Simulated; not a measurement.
# HfH2: the cost of one run

Method: DFT PBE, scalar-relativistic, plane waves, PAW.

1 further run of the same task is left out (set aside as unsound or not needed).

## 1. The system as given

It takes space group I4/mmm (No. 139, tetragonal). Conventional cell: a = 3.478 Å, b = 3.478 Å, c = 4.361 Å, α = 90.00°, β = 90.00°, γ = 90.00°. Around Hf (site symmetry 4/mmm) lie 8 H at 2.05 Å. H (site symmetry -4m2) is surrounded by 4 Hf at 2.05 Å.

As a file:

```xyz
3
Lattice="-1.7390 1.7390 2.1805 1.7390 -1.7390 2.1805 1.7390 1.7390 -2.1805" Properties=species:S:1:pos:R:3 pbc="T T T"
Hf    1.7390    1.7390    2.1805
H     0.0000    1.7390    1.0903
H     1.7390    0.0000    1.0903
```

The structure comes from the Crystallography Open Database.

## 2. A distortion of lower symmetry

What differs from the listed cell: strain xx, yy, zz, yz, xz, xy = +1.6, +1.6, +1.9, -0.3, +0.3, +1.0 %; atoms moved by 0.25 Å root mean square, at most 0.31 Å.

input.yaml

```yaml
crystal:
  lattice:
    - [-1.742732925, 1.742732925, 2.211611195]
    - [1.754987335, -1.754987335, 2.231157555]
    - [1.777512925, 1.789767335, -2.221384375]
  atoms:
    - { symbol: Hf, position: [-0.0615472409, -0.0615472409, -0.1230944818] }
    - { symbol: H, position: [0.7486170377, 0.2486170377, 0.4972340755] }
    - { symbol: H, position: [0.3129302032, 0.8129302032, 0.6258604064] }
basis:
  ecutwfc: 420
kpoints:
  mp_grid: { grid: [14, 14, 14] }
hamiltonian:
  xc: pbe
scf:
  occupations: { method: gaussian, width: 0.1 }
output:
  forces: true
  stress: true
  eigenvalues: true
```

Launch:

```console
$ dft run input.yaml --threads 1 --pin off --max-ram 1331MiB --backend cpu --events-out ev --progress --plain --runs-dir out
```

**Question.** How long does this run take on 1 thread of an x86-64 CPU, shared host, and how much memory does it need?

About 80 s, with a peak of 0.66 GiB.
